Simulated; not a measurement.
## Fixed-spin-moment curve of CoB₂W₂

We look at CoB₂W₂: an experimental structure (space group Immm), with 5 atoms per cell. Sizeable forces remain on the atoms, so the positions aren't those of the computed minimum. Source: COD entry 1510989, which need not be the ambient phase.

```yaml
crystal:
  lattice:
    - [-1.58850, 2.28200, 3.53750]
    - [1.58850, -2.28200, 3.53750]
    - [1.58850, 2.28200, -3.53750]
  atoms:
    - { symbol: Co, position: [0.00000, 0.00000, 0.00000] }
    - { symbol: W, position: [0.29500, 0.79500, 0.50000] }
    - { symbol: W, position: [0.70500, 0.20500, 0.50000] }
    - { symbol: B, position: [0.70000, 0.50000, 0.20000] }
    - { symbol: B, position: [0.30000, 0.50000, 0.80000] }
```

Atoms are numbered from 1 in the order listed.

All numbers below come from a development build ahead of 0.2.0, DFT, PBE, PAW, plane waves, scalar-relativistic.

| Setting | Value |
| --- | --- |
| Plane-wave cutoff | 420 eV |
| k-point mesh | 6×7×8 (Γ-centred) |
| Occupations | Gaussian smearing, 0.1 eV |

Moments by site are taken inside atomic spheres; the rest lies between them.

For a metal this mesh leaves errors of several meV/atom. The mesh has less symmetry than the lattice, which lowers the symmetry of the run.

The total moment of the cell is held fixed (separate Fermi levels for the two spins), shared at the start among the Co, W atoms with one sign; no search for lower states follows. F is the free energy per cell, and F(lowest) that of the lowest run, the runs with a free moment included. Each row is one local solution, which need not be the lowest state at that M. The run at M = 0 starts without moments and gives the spin-unpolarised solution; a state with cancelling moments wasn't tried, and may lie lower.

The run at M = 1.50 μB took 17 s on 2 threads of Arm Neoverse V2 (shared host), peak memory 0.64 GiB.

```csv
fixed M (μB/cell),F − F(lowest) (meV/cell),moments of Co1 W2 W3 (μB)
0.00,0,0.00 0.00 0.00
0.38,16,0.25 0.04 0.04
0.75,61,0.48 0.08 0.08
1.12,?,?
1.50,269,0.86 0.18 0.18
1.88,?,?
2.25,687,1.19 0.30 0.30
2.62,964,1.33 0.37 0.37
3.00,1294,1.46 0.44 0.44
```

Problem. Fill in the row for M = 1.12 μB.

Solution. 140 meV; moments Co1 0.68, W2 0.12, W3 0.12 μB.

Problem. Fill in the row for M = 1.88 μB.

Solution. 455 meV; moments Co1 1.04, W2 0.24, W3 0.24 μB.

With the constraint released: “parallel moments, free total moment [Co1 3.00, W2 1.00, W3 1.00 μB]” ends at 0.00 μB, 0 meV; “parallel moments scaled by 0.1, free total moment [Co1 0.30, W2 0.10, W3 0.10 μB]” ends at 0.00 μB, 0 meV.
